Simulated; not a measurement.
What hybrid functionals make of Rb2PtC2

```cif
data_structure
_symmetry_space_group_name_H-M 'P-3m1'
_symmetry_Int_Tables_number 164
_cell_length_a 5.3693
_cell_length_b 5.3693
_cell_length_c 5.2235
_cell_angle_alpha 90.000
_cell_angle_beta 90.000
_cell_angle_gamma 120.000
_cell_volume 130.42
loop_
_atom_site_label
_atom_site_type_symbol
_atom_site_symmetry_multiplicity
_atom_site_Wyckoff_symbol
_atom_site_fract_x
_atom_site_fract_y
_atom_site_fract_z
_atom_site_occupancy
Rb1 Rb 2 d 0.33333 0.66667 0.27755 1
Pt1 Pt 1 a 0.00000 0.00000 0.00000 1
C1 C 2 c 0.00000 0.00000 0.37822 1
```

All runs: unnamed code, plane waves and PAW, scalar-relativistic (no spin–orbit coupling), 4×4×4 k-mesh, Gaussian smearing of 0.05 eV, no spin polarisation. Semilocal reference PBE: gap 1.11 eV, pressure 1.2 GPa. The hybrids carry no U.

Order these functionals by the gap that they give, smallest first.
A. wPBEh
B. HSE06-type hybrid with an exact-exchange fraction of 0.1
C. HISS
D. r2SCAN0

B (1.38 eV), A (1.79 eV), C (2.03 eV), D (2.57 eV).

What are the full results?


```csv
functional,gap,pressure (GPa),cutoff (eV),core-seconds
HSE06-type hybrid with an exact-exchange fraction of 0.1,1.38 eV,0.8,420,88
wPBEh,1.79 eV,0.3,420,92
HISS,2.03 eV,-0.5,420,130
r2SCAN0,2.57 eV,-0.6,500,150
```

On shared hosts the hybrid runs at the reference's cutoff took roughly 19 to 27 times the core time of the semilocal one on the same mesh, with some more bands. Of 5 runs of this kind 1 is left out: 1 didn't converge.

Caveats: core times come from shared hosts and scatter; gaps are read on a coarse mesh; in at least one run the atoms feel forces of over 1 eV/Å; stress loosely converged.

Every functional leaves Rb2PtC2 a semiconductor, but the size of the gap depends strongly on the treatment of exchange, rising from 1.11 eV in PBE to 2.57 eV in r2SCAN0. A gap is what electron counting leads one to expect: Rb gives up its valence electron, and linear chains of formally zero-valent, d10 Pt and triple-bonded acetylide dumbbells run along c. The band edges probably derive from Pt d states mixed with the carbon π system and from empty states with C2 π* character.

The widening probably reflects how much exact exchange acts and over what range, though r2SCAN0 also changes the semilocal part, so its larger gap can't be assigned to unscreened exchange alone. The pressure falls in the same order as the gap rises, which hints at a slightly smaller equilibrium cell with the hybrids, but the step from HISS to r2SCAN0 is too small to carry weight. None of these gaps is an optical onset, which electron–hole attraction along the chains could place lower.

Hardware for the timed runs behind this: 4 threads of Arm Neoverse V1. The machines were shared, and the program was a development build.
